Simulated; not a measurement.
**CoTe2 (Mattagamite): properties at the relaxed cell**

An exercise on one series of results from a longer session: the logs are not shown, and one member is left open.

Program: an electronic-structure code. Level of theory: DFT PBE, scalar-relativistic, plane waves, PAW. These are calculated values, not measurements.

**Starting point**

Symmetry: Pnnm, No. 58, orthorhombic system. The conventional cell has a = 5.346 Å, b = 6.303 Å, c = 3.924 Å, α = 90.00°, β = 90.00°, γ = 90.00°. Around Co (site symmetry 2/m) lie 6 Te at 2.59 Å. Te (site symmetry m) is surrounded by 3 Co at 2.59 Å.

As a file:

```cif
data_structure
_symmetry_space_group_name_H-M 'P 1'
_symmetry_Int_Tables_number 1
_cell_length_a 5.3461
_cell_length_b 6.3029
_cell_length_c 3.9239
_cell_angle_alpha 90.000
_cell_angle_beta 90.000
_cell_angle_gamma 90.000
_cell_volume 132.22
loop_
_atom_site_label
_atom_site_type_symbol
_atom_site_fract_x
_atom_site_fract_y
_atom_site_fract_z
_atom_site_occupancy
Co1 Co 0.00000 0.00000 0.00000 1
Co2 Co 0.50000 0.50000 0.50000 1
Te1 Te 0.22829 0.36174 0.00000 1
Te2 Te 0.27171 0.86174 0.50000 1
Te3 Te 0.77171 0.63826 0.00000 1
Te4 Te 0.72829 0.13826 0.50000 1
```

It is the result of an earlier relaxation at this level (volume 22.04 Å³/atom; gap on the mesh: none (metal), site moments up to 0.4 μB).

The first run:

Contents of input.yaml:

```yaml
crystal:
  lattice:
    - [5.2920997574, 0.0, 0.0]
    - [0.0, 6.2392721237, 0.0]
    - [0.0, 0.0, 3.8842707369]
  atoms:
    - { symbol: Co, position: [0.0, 0.0, 0.0], spin: 0.41 }
    - { symbol: Co, position: [0.5, 0.5, 0.5], spin: 0.41 }
    - { symbol: Te, position: [0.2282870446, 0.3617440812, 0.0] }
    - { symbol: Te, position: [0.2717129554, 0.8617440812, 0.5] }
    - { symbol: Te, position: [0.7717129554, 0.6382559188, 0.0] }
    - { symbol: Te, position: [0.7282870446, 0.1382559188, 0.5] }
basis:
  ecutwfc: 420
kpoints:
  mp_grid: { grid: [8, 6, 10] }
hamiltonian:
  xc: pbe
scf:
  occupations: { method: gaussian, width: 0.1 }
output:
  forces: true
  stress: true
  eigenvalues: true
  populations: true
magnetization:
  spin_polarized: true
relax:
  adjacent_minimum: "off"
  f_tol: 0.01
  max_steps: 30
  cell: { stress_tol: 0.1, fix: [volume] }
```

Run with:

```bash
dft run input.yaml --threads 4 --pin off --max-ram 10240MiB --backend cpu --events-out ev --progress --plain --runs-dir out
```

Steps of the session up to this table: Volume × 0.97; The cell scaled to 1.03 of its volume; Point at V/V0 = 0.94; Volume × 1.06; Point at V/V0 = 0.91; Volume × 1.10; Volume × 0.88.

One table of the session follows, with a row left open; its other results are not shown here.

It belongs to the step «Fit of the equation of state». 

| volume (Å³/atom) | energy above the lowest point (meV/atom) | pressure (GPa) | largest moment (μB) |
| --- | --- | --- | --- |
| 19.392 | 107.7 | 14.85 | 0.00 |
| 20.053 | 56.6 | 10.07 | 0.00 |
| 20.715 | 23.6 | 6.07 | 0.00 |
| 21.376 | 5.5 | 2.74 | 0.20 |
| 22.037 | 0.0 | 0.00 | 0.37 |
| 22.698 | 4.7 | -2.21 | 0.56 |
| 23.359 | ? | ? | ? |
| 24.240 | 44.6 | -5.93 | 0.91 |

Estimate the missing values for volume (Å³/atom) = 23.359.

Worked estimate for «energy above the lowest point (meV/atom)». A straight line through the neighbours (22.698, 4.7) and (24.240, 44.6) gives 4.7 + (44.6 − 4.7) × (23.359 − 22.698) / (24.240 − 22.698) = 21.8; a parabola fitted to 3 rows on both sides gives 16.8.

As computed: energy above the lowest point (meV/atom): 17.4; pressure (GPa): -4.01; largest moment (μB): 0.73. In «energy above the lowest point (meV/atom)» the line misses by +4.4 and the parabola by -0.6.

To keep in mind: Warnings in the runs' records: seeded moment not kept.

Wall times with 6 atoms in the input, where recorded: PBE fixed-volume relaxation (7 runs), 2.2 to 3.1 min each; PBE cell relaxation, 5.5 min. They ran on 4 threads (processor not recorded). Each time covers all that its run computed. The program was a development build.
